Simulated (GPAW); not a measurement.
Here is a GPAW 26.7.0 calculation.

run.py

```python
from ase.calculators.mixing import SumCalculator
from ase.filters import FrechetCellFilter
from ase.io import read, write
from ase.optimize import BFGS
from dftd3.ase import DFTD3
from gpaw import GPAW, PW

atoms = read('SnS2.cif')

calc = GPAW(mode=PW(600),
            xc='revPBE',
            kpts={'size': (6, 6, 3), 'gamma': True},
            occupations={'name': 'fermi-dirac', 'width': 0.05},
            nbands=24,
            convergence={'density': 1e-05, 'energy': 1e-05},
            maxiter=150,
            txt='gpaw.txt')
atoms.calc = SumCalculator([calc, DFTD3(method='revpbe', damping='d3bj')])
opt = BFGS(FrechetCellFilter(atoms), trajectory='relax.traj', logfile='-')
done = opt.run(fmax=0.01, steps=60)
calc.write('gs.gpw')
write('result.traj', atoms)
print('Converged:', done)
print('Cell:', atoms.cell.cellpar().round(4))
print('Volume:', round(atoms.get_volume(), 4))
print(atoms.get_scaled_positions().round(5))
```

SnS2.cif

```cif
data_SnS2
_cell_length_a 3.63900000
_cell_length_b 3.63900000
_cell_length_c 5.86800000
_cell_angle_alpha 90.00000000
_cell_angle_beta 90.00000000
_cell_angle_gamma 120.00000000
_space_group_name_H-M_alt 'P1'
_space_group_name_Hall 'P 1'
_space_group_IT_number 1
loop_
_space_group_symop_operation_xyz
'x,y,z'
loop_
_atom_site_label
_atom_site_type_symbol
_atom_site_symmetry_multiplicity
_atom_site_Wyckoff_symbol
_atom_site_fract_x
_atom_site_fract_y
_atom_site_fract_z
_atom_site_occupancy
Sn1 Sn 1 a 0.0000000000 0.0000000000 0.0000000000 1
S1 S 1 a 0.6666666667 0.3333333333 0.7500000000 1
S2 S 1 a 0.3333333333 0.6666666667 0.2500000000 1
```

Potentials or basis: the program's PAW data sets (release 1.2.1) made for this functional, pw.

Command:

```bash
$ OMP_NUM_THREADS=1 python run.py
```

Q: What does it give for the relaxed cell?

A: a = 3.651 Å, b = 3.651 Å, c = 5.648 Å, α = 90.00°, β = 90.00°, γ = 120.00°.

Q: Estimate the relaxed volume.

A: 21.73 Å³/atom.

Q: Predict the dispersion energy per atom.

A: -0.664 eV.

Q: Estimate the space group after relaxing (to 0.05 Å).

A: P-3m1 (No. 164).

The path:
```
step  energy change (eV)  largest force (eV/Å)  pressure (GPa)  volume (Å³)
   1              0.0000                0.2505            0.54        67.30
   2             -0.0019                0.1980            0.28        67.37
   3             -0.0050                0.0286           -0.54        67.55
   4             -0.0055                0.0101           -0.60        67.50
   5             -0.0095                0.1045           -0.84        66.75
   6             -0.0123                0.1366           -0.62        65.87
   7             -0.0139                0.0910           -0.10        65.13
   8             -0.0144                0.0305            0.20        65.00
   9             -0.0146                0.0038            0.26        65.04
  10             -0.0149                0.0164            0.26        65.10
  11             -0.0152                0.0241            0.16        65.18
  12             -0.0153                0.0123            0.05        65.20
  13             -0.0153                0.0024            0.00        65.20
```

Caveat: the real-space grid changes only in steps as the cell moves.

Cost: the revPBE+D3(BJ) cell relaxation behind this (3 atoms in its input) took 1.8 min on one thread of AMD EPYC 9R14 (Zen 4). The host was shared with other jobs, which can slow a run.
